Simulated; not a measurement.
CuSiO3:

```
Cu Si O
1.0
     8.95814    0.00000    0.00000
     0.00000    2.86025    0.00000
     0.00000    0.00000    4.91824
Cu Si O
2 2 6
Direct
  0.00000 0.00000 0.50000
  0.50000 0.00000 0.50000
  0.25000 0.50000 0.12214
  0.75000 0.50000 0.87786
  0.75000 0.00000 0.05477
  0.25000 0.00000 0.94523
  0.09725 0.50000 0.30434
  0.90275 0.50000 0.69566
  0.40275 0.50000 0.30434
  0.59725 0.50000 0.69566
```

The cell is a database's computed one.

| Property | Result |
| --- | --- |
| Program | unnamed code |
| Task | relaxation of cell and atoms |
| Functional | PBEsol |
| Dispersion | D3(BJ) |
| Potentials or basis | built-in PAW |
| Cutoff | 420 eV (not typed: the program's choice for these potentials) |
| k mesh | 3 × 9 × 6 |
| Occupations | fermi-dirac, width 0.05 eV |
| Spin | no spin polarisation |

At the start: volume 12.60 Å³/atom.

**Question.** Where does the relaxation end?

**Answer.** It ends after 14 steps and the volume is 11.17 Å³/atom (-11.4 %); space group Pmma (No. 51, to 0.05 Å).

The path:
```tsv
step	energy change (eV)	largest force (eV/Å)	volume (Å³)
1	0.0000	0.5982	126.02
2	-0.1722	0.3330	117.78
3	-0.2218	0.0905	110.78
4	-0.2231	0.0305	111.60
5	-0.2247	0.0156	112.45
6	-0.2230	0.0110	113.20
7	-0.2227	0.0037	113.29
8	-0.1939	0.0029	113.29
9	-0.2013	0.0449	112.11
10	-0.2026	0.0226	111.87
11	-0.2027	0.0026	111.85
12	-0.1966	0.0024	111.85
13	-0.1974	0.0006	111.69
14	-0.1966	0.0006	111.69
```

Final structure:
```
Cu Si O
1.0
     8.50901    0.00000    0.00000
     0.00000    2.85164    0.00000
     0.00000    0.00000    4.60297
Cu Si O
2 2 6
Direct
  0.00000 0.00000 0.50000
  0.50000 0.00000 0.50000
  0.25000 0.50000 0.08753
  0.75000 0.50000 0.91247
  0.75000 0.00000 0.10035
  0.25000 0.00000 0.89965
  0.09115 0.50000 0.28613
  0.90885 0.50000 0.71387
  0.40885 0.50000 0.28613
  0.59115 0.50000 0.71387
```

Caveat: the plane-wave basis is chosen anew once the cell has moved, so the energies of steps on either side of that aren't comparable; the pressure holds a Pulay correction of +0.7 GPa for the finite cutoff; the run has no spin polarisation; pairwise dispersion overbinds metals, which lowers pressure and volume; the PAW data sets come from PBE, with cores solved anew for the run's functional, which leaves a small shift of forces and pressure.

Time and hardware: the PBEsol+D3(BJ) cell relaxation behind this (10 atoms in its input) took 27 s of wall time on 4 threads of AMD EPYC 9R45 (Zen 5), with a peak memory of 0.67 GiB. The command was `dft run input.yaml --threads 4 --pin off --max-ram 11264MiB --backend cpu --events-out ev --progress --plain --runs-dir out`. The host was shared, and the program was a development build.
